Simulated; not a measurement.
# HfTe2 (P-3m1): a series of runs, part 2 of 2

### 3 Single point, PBE

Contents of input.yaml:

```yaml
crystal:
  lattice:
    - [3.9924001523, 0.0, 0.0]
    - [-1.9962000762, 3.457519954, 0.0]
    - [0.0, 0.0, 7.03236271]
  atoms:
    - { symbol: Hf, position: [0.0, 0.0, 0.0] }
    - { symbol: Te, position: [0.6666666667, 0.3333333333, 0.75269935] }
    - { symbol: Te, position: [0.3333333333, 0.6666666667, 0.24730065] }
kpoints:
  mp_grid: { grid: [4, 4, 2] }
scf:
  occupations: { method: fermi_dirac, width: 0.03 }
hamiltonian:
  xc: pbe
  pseudopotentials: { kind: all_electron, lapw: { basis_error: 0.003 } }
output:
  forces: true
  stress: true
  eigenvalues: true
```

Potentials or basis: all-electron LAPW, scalar-relativistic.

Run with:

```sh
> dft run input.yaml --threads 2 --pin off --max-ram 6144MiB --backend cpu --events-out ev --progress --plain --runs-dir out
```

It took 2.8 s on 2 threads of Intel Xeon 6975P-C (Granite Rapids), shared host; peak memory 0.4 GiB.

It converged, with:

```yaml
Free_energy: -780021.3211 eV
Pressure: 0.5 GPa
Largest_force: 0.304 eV/Å
Band_gap_on_the_k_mesh: none (metal or under the smearing width)
```

Forces in eV/Å, atoms in the order of the input:
```
Hf   0.000  0.000  0.000
Te   0.000  0.000 -0.304
Te   0.000  0.000  0.304
```

Stress tensor (GPa, compression positive):
```
-0.21  0.00  0.00
 0.00 -0.21  0.00
 0.00  0.00  2.04
```

Levels at points of the mesh, in eV from the Fermi level:
```tsv
k point	band 39	band 40	band 41	band 42	band 43	band 44	band 45	band 46
(0.00, 0.00, 0.00)	-2.29	-0.33	0.19	0.19	0.78	0.81	0.81	3.90
(0.00, 0.00, -0.50)	-2.26	-2.26	0.06	0.06	0.80	0.80	1.24	4.22
(0.00, -0.50, 0.00)	-2.70	-2.43	-2.31	-1.39	0.03	2.28	2.28	3.33
(0.00, -0.50, -0.50)	-2.67	-2.44	-1.44	-1.16	-0.15	2.28	2.29	3.68
```

Caveat: the k mesh is coarse (spacing up to 0.45 Å⁻¹), so the values aren't converged; this functional lacks dispersion, which binds the layers, so the pressure and a relaxed spacing across them are unreliable.

### 4 Single point, RPBE+D3(BJ)+U, spin-orbit coupling, no magnetisation (volume scaled by 0.92)

Contents of input.yaml:

```yaml
crystal:
  lattice:
    - [3.8829637779, 0.0, 0.0]
    - [-1.941481889, 3.3627452737, 0.0]
    - [0.0, 0.0, 6.8395973937]
  atoms:
    - { symbol: Hf, position: [0.0, 0.0, 0.0] }
    - { symbol: Te, position: [0.6666666667, 0.3333333333, 0.75269935] }
    - { symbol: Te, position: [0.3333333333, 0.6666666667, 0.24730065] }
kpoints:
  mp_grid: { grid: [6, 6, 3] }
scf:
  occupations: { method: fermi_dirac, width: 0.1 }
hamiltonian:
  xc: rpbe
  dispersion: d3bj
  pseudopotentials: { kind: all_electron, lapw: { basis_error: 0.002 } }
  hubbard:
    sites: [{ species: Hf, l: d, u_eff: 5.3 }]
    double_counting: fll
    projectors: atomic
magnetization:
  noncollinear: true
  spin_orbit: true
output:
  forces: true
  stress: true
  eigenvalues: true
  hubbard: {}
```

Potentials or basis: all-electron LAPW, relativistic spinors.

Run with:

```sh
> dft run input.yaml --threads 2 --pin off --max-ram 6144MiB --backend cpu --events-out ev --progress --plain --runs-dir out
```

The log of the run:

```text
Warning: RAYON_NUM_THREADS=2 ignored (pool sized by the plan → 2); use --threads N
Hf: projections on atomic orbitals take those of the free atom 1s2 2s2 2p6 3s2 3p6 3d10 4s2 4p6 4d10 4f14 5s2 5p6 5d2 6s2, of charge +0.00 (hamiltonian.pseudopotentials.projection_atoms)
Te: projections on atomic orbitals take those of the free atom 1s2 2s2 2p6 3s2 3p6 3d10 4s2 4p6 4d10 5s2 5p4, of charge +0.00 (hamiltonian.pseudopotentials.projection_atoms)
[... 88 lines left out ...]
Occupation matrices written to <dir>
--- Occupation matrices: 1 shell (run DFT+U table (atomic); ε = 6.67e-3) ---
  Hf0 d_5D: site group D3d (-3m)
  Hf0 d_5D spinor Tr n = 4.9167  λ = 0.319 0.319 0.344 0.344 0.347 0.347 0.722 0.722 0.727 0.727  [2× z2 0.99 (T2g 0.99) E1/2g(1.00) | 4× x2-y2 0.34 (T2g 0.99) E1/2g(0.50) | 4× xz 0.34 (Eg 0.98) E1/2g(0.50)]
  Tr n, λ and their labels are of the run-group-symmetrised matrices; stabiliser: 24 of 24 elements of G0×{1,Θ} (closed), max defect 1.5e-15 at τ = 1.4e-3
```

It took 62 s on 2 threads of Intel Xeon 6975P-C (Granite Rapids), shared host; peak memory 0.9 GiB.

Results:

- Free energy: -780710.1795 eV
- Pressure: -4.3 GPa
- Largest force: 0.621 eV/Å
- Band gap on the k mesh: none (metal or under the smearing width)

Forces in eV/Å, atoms in the order of the input:
```
Hf   0.000  0.000  0.000
Te   0.000  0.000 -0.621
Te   0.000  0.000  0.621
```

Stress tensor (GPa, compression positive):
```
-5.33  0.00  0.00
 0.00 -5.33  0.00
 0.00  0.00 -2.26
```

Caveat: U is the effective U less J, on atomic orbitals that reach past the spheres; the k mesh is thin for a metal, which can move the energy by tens of meV per atom; U without spin polarisation on a metal has little footing; the U is typed as a test and isn't derived for this compound.

### 5 Atomic charges, BLYP, collinear spin, ferromagnetic start, moments held on the sites

Contents of input.yaml:

```yaml
crystal:
  lattice: { a: 3.99240015, b: 3.99240015, c: 7.03236271, alpha: 90.0, beta: 90.0, gamma: 120.0 }
  space_group: 164
  setting: { hermann_mauguin: P-3m1 }
  reduce_to_primitive: true
  atoms:
    - { symbol: Hf, position: [0.0, 0.0, 0.0], spin: 0.5 }
    - { symbol: Te, position: [0.6666666667, 0.3333333333, 0.75269935] }
kpoints:
  mp_grid: { kspacing: 0.25 }
scf:
  occupations: { method: tetrahedron }
  n_extra_bands: 16
hamiltonian:
  xc: blyp
  pseudopotentials: { kind: all_electron, lapw: { basis_error: 0.002 } }
magnetization:
  spin_polarized: true
  spin_locking: { lock_spins: true }
output:
  forces: true
  stress: true
  eigenvalues: true
  populations: true
```

Potentials or basis: all-electron LAPW, scalar-relativistic.

Run with:

```sh
> dft run input.yaml --threads 2 --pin off --max-ram 5120MiB --backend cpu --events-out ev --progress --plain --runs-dir out
```

Wall time 41 s (2 threads of Intel Xeon 6975P-C (Granite Rapids), shared host); peak memory 0.72 GiB.

Results (log left out):

```
Free energy            : -780079.3927 eV
Largest force          : 0.474 eV/Å
Band gap on the k mesh : none (metal or under the smearing width)
Net moment             : 0.13 μB per cell
Absolute moment        : 1.21 μB per cell
Site moments           : Hf +0.50; Te -0.18 μB
Loewdin charges        : Hf +0.45; Te -0.15 e
```

Forces on the atoms (eV/Å):
```
Hf   0.000  0.000  0.000
Te   0.000  0.000 -0.474
Te   0.000  0.000  0.474
```

Levels at points of the mesh, in eV from the Fermi level:
Spin up:
```
             k point  band 40  band 41  band 42  band 43  band 44  band 45
  (0.00, 0.00, 0.00)     0.07     0.28     0.28     0.44     0.59     0.59
 (0.00, 0.00, -0.50)    -1.86     0.27     0.27     0.46     0.46     0.89
 (0.00, -0.50, 0.00)    -2.29    -1.99    -0.97    -0.17     1.50     1.65
(0.00, -0.50, -0.50)    -2.39    -1.03    -0.74    -0.37     1.50     1.66
```
Spin down:
| k point | band 38 | band 39 | band 40 | band 41 | band 42 | band 43 | band 44 | band 45 | band 46 | band 47 |
| --- | --- | --- | --- | --- | --- | --- | --- | --- | --- | --- |
| (0.00, 0.00, 0.00) | -1.54 | -1.54 | -0.03 | 0.49 | 0.49 | 2.03 | 2.19 | 2.19 | 4.74 | 4.79 |
| (0.00, 0.00, -0.50) | -1.94 | -1.50 | -1.50 | 0.35 | 0.35 | 2.17 | 2.17 | 2.51 | 5.14 | 5.14 |
| (0.00, -0.50, 0.00) | -3.06 | -2.08 | -2.02 | -1.61 | -1.00 | 1.18 | 3.62 | 3.82 | 4.43 | 5.32 |
| (0.00, -0.50, -0.50) | -3.52 | -2.07 | -1.77 | -1.04 | -0.76 | 1.02 | 3.65 | 3.81 | 4.49 | 4.60 |

Caveat: the SCF stop doesn't bound the stress; each atom's moment is held at its typed value, so this isn't a free magnetic state; this functional lacks dispersion, which binds the layers, so the pressure and a relaxed spacing across them are unreliable; with tetrahedron occupations forces and stress needn't match the slope of the energy. The run has no spin-orbit coupling, so splittings on Hf, Te are missing.

### 6 The runs side by side

| task | level | potentials or basis | spin | U | cell | k mesh | cutoff (eV) | smearing | basis xc grid | start of the occupations | double counting | hubbard projectors | scf n extra bands | basis error allowed | other keys | mesh quality | gap on the mesh (eV) | pressure (GPa) | largest force (eV/Å) |
| --- | --- | --- | --- | --- | --- | --- | --- | --- | --- | --- | --- | --- | --- | --- | --- | --- | --- | --- | --- |
| relaxation of the atoms | r2SCAN+rVV10 | all-electron PAW datasets made for the crystal | off | - | atoms relaxed from: atoms moved at random | 6 × 6 × 3 | - | cold 0.1 eV | 4 | - | - | - | - | - | basis.xc_grid = 4 | not flagged | - | -0.8 | - |
| single point | PBE | all-electron LAPW, scalar-relativistic | off | - | as given | 4 × 4 × 2 | 215 | fermi-dirac 0.03 eV | - | - | - | - | - | 0.003 eV/atom | - | coarse | none | 0.5 | 0.30 |
| single point | RPBE+D3(BJ)+U | all-electron LAPW, relativistic spinors | SOC, no magnetisation | Hf d U = 5.3 eV | volume scaled by 0.92 | 6 × 6 × 3 | 244 | fermi-dirac 0.1 eV | - | auto | fll | atomic | - | 0.002 eV/atom | - | coarse | none | -4.3 | 0.62 |
| atomic charges | BLYP | all-electron LAPW, scalar-relativistic | collinear, ferromagnetic start, moments held on the sites | - | as given | - | 226 | tetrahedron | - | - | - | - | 16 | 0.002 eV/atom | scf.n_extra_bands = 16 | not flagged | none | - | 0.47 |

Caveats: some runs use coarse meshes; this functional lacks dispersion, which binds the layers, so the pressure and a relaxed spacing across them are unreliable (some runs); U is the effective U less J, on atomic orbitals that reach past the spheres (some runs); the k mesh is thin for a metal, which can move the energy by tens of meV per atom (some runs); U without spin polarisation on a metal has little footing (some runs); the U is typed as a test and isn't derived for this compound (some runs); the SCF stop doesn't bound the stress (some runs); each atom's moment is held at its typed value, so this isn't a free magnetic state (some runs).

Compare energies only between runs with the same functional and basis.
